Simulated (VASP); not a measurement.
Cu2O (Cuprite), 6 atoms in the cell. The structure is cubic, space group Pn-3m (No. 224). Conventional cell: a = 4.260 Å, b = 4.260 Å, c = 4.260 Å, α = 90.00°, β = 90.00°, γ = 90.00°. Cu (site symmetry -3m) is surrounded by 2 O at 1.84 Å. O (site symmetry -43m) has 4 Cu at 1.84 Å as nearest neighbours. 

| Item | Value |
| --- | --- |
| Program | VASP 6.6.1 |
| Task | relaxation of cell and atoms |
| Functional | revPBE |
| Dispersion | D3 |
| Potentials or basis | VASP PAW PBE potentials, release 64 (Cu, O) |
| Cutoff | 600 eV |
| k mesh | 6 × 6 × 6 |
| Occupations | fermi-dirac, width 0.05 eV |
| Spin | no spin polarisation |
| Further INCAR settings | ALGO = Normal; EDIFF = 1e-07; IBRION = 2; EDIFFG = -0.01; NSW = 60; ISIF = 3 |

Potentials or basis: VASP PAW PBE potentials, release 64 (Cu, O).

Command:

```sh
$ cat potpaw_PBE.64/Cu/POTCAR potpaw_PBE.64/O/POTCAR > POTCAR
$ mpirun -np 1 vasp_std > vasp.out
```

Hardware: 1 thread of Intel(R) Xeon(R) Platinum 8488C (Sapphire Rapids), on a shared host.

**Question.** Estimate the wall time of this run.

**Answer.** Run time: 2.3 min on 1 thread of Intel(R) Xeon(R) Platinum 8488C (Sapphire Rapids), with other jobs on the host, peak memory 0.24 GiB. Counts: scf iterations 37, k points 20, ion steps 3.
